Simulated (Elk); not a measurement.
## Bands of Fe

```
CELL_PARAMETERS angstrom
2.41537 0.00000 0.00000
1.20126 2.35867 0.00000
0.00726 -0.00016 4.27309
ATOMIC_POSITIONS crystal
Fe 0.86300 0.77052 0.75000
Fe 0.13700 0.22948 0.25000
```

Atom numbers follow the list: Fe1, Fe2.

Structure from Materials Project entry mp-1271198 (possibly hypothetical), not relaxed further.

Runs of this kind can end on a higher state of the open shell or of the magnetic order, so this needn't be the ground state of the method.

Level of theory: DFT, PBE, all-electron APW+lo, Dirac cores, scalar-relativistic bands in Elk 11.2.3 with local patches.

Sampling and basis: a Γ-centred 15×14×8 k mesh, Fermi–Dirac smearing of 0.0272 eV, R·Kmax = 8 on the mean sphere radius, lmax = 10, spin-polarised from start moments Fe1 up, Fe2 up, ending with a cell moment of 5.02 μB; no run of a second program bears this one out, and levels, gaps and moments can depend on Elk's basis and start.

Points in fractions of the reciprocal vectors of this cell: Γ (0, 0, 0), X (0, 0, 0.5), Y (0, 0.5, 0), Z (-0.5, 0, 0), R2 (-0.5, -0.5, -0.5), T2 (-0.5, -0.5, 0), U2 (-0.5, 0, -0.5). The path joins them by straight lines in the order Γ–X–Y–Γ–Z–R2–Γ–T2–U2; legs that retrace an earlier one aren't tabulated. Energies are in eV from the Fermi level.

List the spin-up levels at R2 between -8 and 6 eV.

-4.66 (×2), -3.58, -3.58, -1.81, -1.80, -0.96 (×2), -0.19 (×2), 2.33, 2.34.

List the spin-down levels at U2 between -8 and 6 eV.

-3.00 (×2), -1.54, -1.53, 0.56 (×2), 1.28 (×2), 2.28 (×2), 3.40, 3.41.

List the spin-up levels at X between -8 and 6 eV.

-6.38 (×2), -2.82 (×2), -2.67 (×2), -1.97 (×2), -1.22 (×2), -0.86 (×2).

What is the band gap?

none: bands cross the Fermi level, a metal.

A run of the Elk calculation behind this (2 atoms in its input) took 21 min of wall time on one thread of Intel Xeon 6975P-C (Granite Rapids). The command was `OMP_NUM_THREADS=1 elk`. The host was shared, so the time is rough.
